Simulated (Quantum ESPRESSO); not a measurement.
# HfS2 (P-3m1) in Quantum ESPRESSO: notebook, part 2 of 2

Quantum ESPRESSO 7.5. The steps go on from the part before.

## (3) Single point, PBE, 21.77 Å³/atom

Contents of pw.in:

```
&CONTROL
  calculation = 'scf'
  prefix = 'pwscf'
  outdir = './tmp'
  pseudo_dir = './pseudo'
  tprnfor = .true.
  tstress = .true.
  disk_io = 'nowf'
/
&SYSTEM
  ibrav = 0
  nat = 3
  ntyp = 2
  ecutwfc = 65
  nbnd = 27
  occupations = 'smearing'
  smearing = 'fd'
  degauss = 0.00367493
/
&ELECTRONS
  conv_thr = 6d-10
  electron_maxstep = 120
  mixing_beta = 0.5
/
ATOMIC_SPECIES
Hf   178.4900 Hf_ONCV_PBE-1.2.upf
S     32.0600 S_ONCV_PBE-1.2.upf
CELL_PARAMETERS angstrom
   3.5653644711    0.0000000000    0.0000000000
  -1.7826822356    3.0876962057    0.0000000000
   0.0000000000    0.0000000000    5.9319448761
ATOMIC_POSITIONS crystal
Hf     0.0000000000    0.0000000000    0.0000000000
S      0.3333333333    0.6666666667    0.2360479500
S      0.6666666667    0.3333333333    0.7639520500
K_POINTS automatic
8 8 5 0 0 0
```

Potentials or basis: SG15 PBE 1.2.

Started as:

```sh
> OMP_NUM_THREADS=1 pw.x -in pw.in > pw.out
```

pw.out:

```text
This program is part of the open-source Quantum ESPRESSO suite
     for quantum simulation of materials; please cite
         "P. Giannozzi et al., J. Phys.:Condens. Matter 21 395502 (2009);
         "P. Giannozzi et al., J. Phys.:Condens. Matter 29 465901 (2017);
         "P. Giannozzi et al., J. Chem. Phys. 152 154105 (2020);
     in publications or presentations arising from this work. More details at

     Message from routine setup:
     using ibrav=0 with symmetry is DISCOURAGED, use correct ibrav instead

     G-vector sticks info
     --------------------
     sticks:   dense  smooth     PW     G-vecs:    dense   smooth      PW
     Sum         817     817    241                31221    31221    4891

     Using Slab Decomposition

     bravais-lattice index     =            0
     lattice parameter (alat)  =       6.7376  a.u.
     unit-cell volume          =     440.6890 (a.u.)^3
     number of atoms/cell      =            3
     number of atomic types    =            2
     number of electrons       =        38.00
     number of Kohn-Sham states=           27
     kinetic-energy cutoff     =      65.0000  Ry
     charge density cutoff     =     260.0000  Ry
     scf convergence threshold =      6.0E-10
     mixing beta               =       0.5000
     number of iterations used =            8  plain     mixing
     Exchange-correlation= PBE
                           (   1   4   3   4   0   0   0)

     celldm(1)=   6.737562  celldm(2)=   0.000000  celldm(3)=   0.000000
     celldm(4)=   0.000000  celldm(5)=   0.000000  celldm(6)=   0.000000

     crystal axes: (cart. coord. in units of alat)
               a(1) = (   1.000000   0.000000   0.000000 )
               a(2) = (  -0.500000   0.866025   0.000000 )
               a(3) = (   0.000000   0.000000   1.663770 )
[... 98 lines left out ...]

     Threshold (ethr) on eigenvalues was too large:
     Diagonalizing with lowered threshold

     Davidson diagonalization with overlap
     ethr =  8.00E-04,  avg # of iterations =  1.4

     total energy              =    -488.57991004 Ry
     estimated scf accuracy    <       0.29666318 Ry
[... 64 lines left out ...]
     iteration # 11     ecut=    65.00 Ry     beta= 0.50
     Davidson diagonalization with overlap
     ethr =  3.05E-12,  avg # of iterations =  2.0

     End of self-consistent calculation

          k = 0.0000 0.0000 0.0000 (  3887 PWs)   bands (ev):

   -51.0726 -19.7932 -19.6459 -19.6459  -2.5951  -1.2410  -1.0035  -0.9308
    -0.9308  -0.9023  -0.9023  -0.8941  -0.3752   5.8761   7.7837   7.7837
    10.6796  10.7508  10.7508  12.7431  12.7431  13.4880  16.6097  16.6097
    16.6764  16.7439  20.5388
[... 269 lines left out ...]
   -51.0638 -19.8742 -19.7428 -19.7219  -1.2495  -1.1812  -0.9926  -0.9435
    -0.9348  -0.9211  -0.8803  -0.8316  -0.4493   5.9021   7.1163   8.0847
     8.3981   8.9830   9.5116  12.4981  14.5555  15.0016  16.6193  17.4898
    18.2468  18.5923  20.0963

     the Fermi energy is    11.3179 ev

!    total energy              =    -488.67416218 Ry
     estimated scf accuracy    <          3.0E-11 Ry
     smearing contrib. (-TS)   =      -0.00000008 Ry
     internal energy E=F+TS    =    -488.67416209 Ry

     The total energy is F=E-TS. E is the sum of the following terms:
     one-electron contribution =    -364.14182604 Ry
     hartree contribution      =     207.92763888 Ry
     xc contribution           =     -47.62209602 Ry
     ewald contribution        =    -284.83787891 Ry

     convergence has been achieved in  11 iterations

     Forces acting on atoms (cartesian axes, Ry/au):

     atom    1 type  1   force =     0.00000000   -0.00000000    0.00000000
     atom    2 type  2   force =     0.00000000    0.00000000    0.04167127
     atom    3 type  2   force =     0.00000000   -0.00000000   -0.04167127

     Total force =     0.058932     Total SCF correction =     0.000007

     Computing stress (Cartesian axis) and pressure

          total   stress  (Ry/bohr**3)                   (kbar)     P=       88.14
   0.00060463   0.00000000   0.00000000           88.94        0.00        0.00
   0.00000000   0.00060463   0.00000000            0.00       88.94        0.00
   0.00000000   0.00000000   0.00058815            0.00        0.00       86.52

=------------------------------------------------------------------------------=
   JOB DONE.
=------------------------------------------------------------------------------=
```

Results:

```
Free energy            : -6648.7507 eV
Pressure               : 8.8 GPa
Largest force          : 1.071 eV/Å
Band gap on the k mesh : 1.11 eV, indirect (least direct gap 1.87 eV)
```

Caveat: spin-orbit coupling is left out, which moves the levels of the heavy elements; an odd mesh through Γ misses points on the zone boundary, where band edges often lie; this functional lacks dispersion, which binds the layers, so the pressure and a relaxed spacing across them are unreliable; forces of over 1 eV/Å show positions far from the minimum, so gaps and moduli don't describe the material at rest.

## (4) Single point, PBE, 22.23 Å³/atom

pw.in, as its differences from that of step 3:

```diff
@@ -28,5 +28,5 @@
 CELL_PARAMETERS angstrom
-   3.5653644711    0.0000000000    0.0000000000
-  -1.7826822356    3.0876962057    0.0000000000
-   0.0000000000    0.0000000000    5.9319448761
+   3.5904734989    0.0000000000    0.0000000000
+  -1.7952367494    3.1094412616    0.0000000000
+   0.0000000000    0.0000000000    5.9737205122
 ATOMIC_POSITIONS crystal
```

Started as:

```sh
> OMP_NUM_THREADS=1 pw.x -in pw.in > pw.out
```

Hardware: 1 thread of Arm Neoverse V1, shared host.

The run converged. Its results:

```
Free energy            : -6648.8165 eV
Pressure               : 6.3 GPa
Largest force          : 0.773 eV/Å
Band gap on the k mesh : 1.14 eV, indirect (least direct gap 1.88 eV)
```

Caveat: spin-orbit coupling is left out, which moves the levels of the heavy elements; an odd mesh through Γ misses points on the zone boundary, where band edges often lie; this functional lacks dispersion, which binds the layers, so the pressure and a relaxed spacing across them are unreliable.

## (5) Single point, PBE, 22.69 Å³/atom

pw.in, as its differences from that of step 4:

```diff
@@ -28,5 +28,5 @@
 CELL_PARAMETERS angstrom
-   3.5904734989    0.0000000000    0.0000000000
-  -1.7952367494    3.1094412616    0.0000000000
-   0.0000000000    0.0000000000    5.9737205122
+   3.6152361676    0.0000000000    0.0000000000
+  -1.8076180838    3.1308863618    0.0000000000
+   0.0000000000    0.0000000000    6.0149198866
 ATOMIC_POSITIONS crystal
```

Started as:

```sh
> OMP_NUM_THREADS=1 pw.x -in pw.in > pw.out
```

Results (log left out):

* Free energy: -6648.8614 eV
* Pressure: 4.0 GPa
* Largest force: 0.496 eV/Å
* Band gap on the k mesh: 1.16 eV, indirect (least direct gap 1.89 eV)

Caveat: spin-orbit coupling is left out, which moves the levels of the heavy elements; an odd mesh through Γ misses points on the zone boundary, where band edges often lie; this functional lacks dispersion, which binds the layers, so the pressure and a relaxed spacing across them are unreliable.

## (6) Single point, PBE, 23.16 Å³/atom

pw.in, as its differences from that of step 5:

```diff
@@ -28,5 +28,5 @@
 CELL_PARAMETERS angstrom
-   3.6152361676    0.0000000000    0.0000000000
-  -1.8076180838    3.1308863618    0.0000000000
-   0.0000000000    0.0000000000    6.0149198866
+   3.6396641800    0.0000000000    0.0000000000
+  -1.8198320900    3.1520416411    0.0000000000
+   0.0000000000    0.0000000000    6.0555624700
 ATOMIC_POSITIONS crystal
```

Potentials or basis: SG15 PBE 1.2.

Started as:

```sh
> OMP_NUM_THREADS=1 pw.x -in pw.in > pw.out
```

Hardware: 1 thread of Arm Neoverse V1, shared host.

It converged, with:

```yaml
Free_energy: -6648.8873 eV
Pressure: 1.9 GPa
Largest_force: 0.238 eV/Å
Band_gap_on_the_k_mesh: 1.18 eV, indirect (least direct gap 1.90 eV)
```

Caveat: spin-orbit coupling is left out, which moves the levels of the heavy elements; an odd mesh through Γ misses points on the zone boundary, where band edges often lie; this functional lacks dispersion, which binds the layers, so the pressure and a relaxed spacing across them are unreliable.

## (7) Single point, PBE, 23.62 Å³/atom

pw.in, as its differences from that of step 6:

```diff
@@ -28,5 +28,5 @@
 CELL_PARAMETERS angstrom
-   3.6396641800    0.0000000000    0.0000000000
-  -1.8198320900    3.1520416411    0.0000000000
-   0.0000000000    0.0000000000    6.0555624700
+   3.6637686188    0.0000000000    0.0000000000
+  -1.8318843094    3.1729166974    0.0000000000
+   0.0000000000    0.0000000000    6.0956667015
 ATOMIC_POSITIONS crystal
```

Started as:

```sh
> OMP_NUM_THREADS=1 pw.x -in pw.in > pw.out
```

It converged, with:

```yaml
Free_energy: -6648.8962 eV
Pressure: 0.0 GPa
Band_gap_on_the_k_mesh: 1.20 eV, indirect (least direct gap 1.91 eV)
```

Caveat: spin-orbit coupling is left out, which moves the levels of the heavy elements; an odd mesh through Γ misses points on the zone boundary, where band edges often lie; this functional lacks dispersion, which binds the layers, so the pressure and a relaxed spacing across them are unreliable.

## (8) Single point, PBE, 24.08 Å³/atom

pw.in, as its differences from that of step 7:

```diff
@@ -28,5 +28,5 @@
 CELL_PARAMETERS angstrom
-   3.6637686188    0.0000000000    0.0000000000
-  -1.8318843094    3.1729166974    0.0000000000
-   0.0000000000    0.0000000000    6.0956667015
+   3.6875599907    0.0000000000    0.0000000000
+  -1.8437799954    3.1935206299    0.0000000000
+   0.0000000000    0.0000000000    6.1352500619
 ATOMIC_POSITIONS crystal
```

Started as:

```sh
> OMP_NUM_THREADS=1 pw.x -in pw.in > pw.out
```

Results (log left out):

```yaml
Free_energy: -6648.8895 eV
Pressure: -1.7 GPa
Largest_force: 0.225 eV/Å
Band_gap_on_the_k_mesh: 1.22 eV, indirect (least direct gap 1.91 eV)
```

Caveat: spin-orbit coupling is left out, which moves the levels of the heavy elements; an odd mesh through Γ misses points on the zone boundary, where band edges often lie; this functional lacks dispersion, which binds the layers, so the pressure and a relaxed spacing across them are unreliable.

## (9) Single point, PBE, 24.55 Å³/atom

pw.in, as its differences from that of step 8:

```diff
@@ -28,5 +28,5 @@
 CELL_PARAMETERS angstrom
-   3.6875599907    0.0000000000    0.0000000000
-  -1.8437799954    3.1935206299    0.0000000000
-   0.0000000000    0.0000000000    6.1352500619
+   3.7110482672    0.0000000000    0.0000000000
+  -1.8555241336    3.2138620741    0.0000000000
+   0.0000000000    0.0000000000    6.1743291414
 ATOMIC_POSITIONS crystal
```

Potentials or basis: SG15 PBE 1.2.

Started as:

```sh
> OMP_NUM_THREADS=1 pw.x -in pw.in > pw.out
```

It converged, with:

* Free energy: -6648.8687 eV
* Pressure: -3.2 GPa
* Largest force: 0.433 eV/Å
* Band gap on the k mesh: 1.23 eV, indirect (least direct gap 1.91 eV)

Caveat: spin-orbit coupling is left out, which moves the levels of the heavy elements; an odd mesh through Γ misses points on the zone boundary, where band edges often lie; this functional lacks dispersion, which binds the layers, so the pressure and a relaxed spacing across them are unreliable.

## (10) Equation of state, PBE

This step only gathers the single runs of the series.

What came out:

| Property | Result |
| --- | --- |
| Equilibrium volume | 23.64 Å³/atom |
| Bulk modulus at fixed shape and positions | 91 GPa |
| Pressure derivative of the bulk modulus | 4.0 |

Energy against volume, from the lowest point:
| volume (Å³/atom) | energy (meV/atom) |
| --- | --- |
| 21.768 | 48.49 |
| 22.231 | 26.57 |
| 22.694 | 11.60 |
| 23.157 | 2.94 |
| 23.620 | 0.00 |
| 24.084 | 2.23 |
| 24.547 | 9.16 |

Caveat: the cell was scaled at fixed shape and fractional positions, which overstates the stiffness of a crystal with free parameters, most of all of layers and chains; this functional lacks dispersion, which binds the layers, so the pressure and a relaxed spacing across them are unreliable. Spin-orbit coupling is left out, which matters for the levels of Hf.

## (11) How close it comes

Step 2. Against the measured gap of HfS2, 1.96 eV (indirect; quoted in “Stress-Tuned Optical Transitions in Layered 1T-MX2 (M= Hf, Zr, Sn; X= S, Se) Crystals”, 2022, arxiv:2210.12074), the calculated 1.18 eV is off by -0.78 eV. Spin-orbit coupling on Hf is left out. The value is that of PBE, without temperature or zero-point motion. Semilocal functionals fall short of measured gaps as a rule. The cell is a database's relaxed one, not the measured one, which moves gaps too.
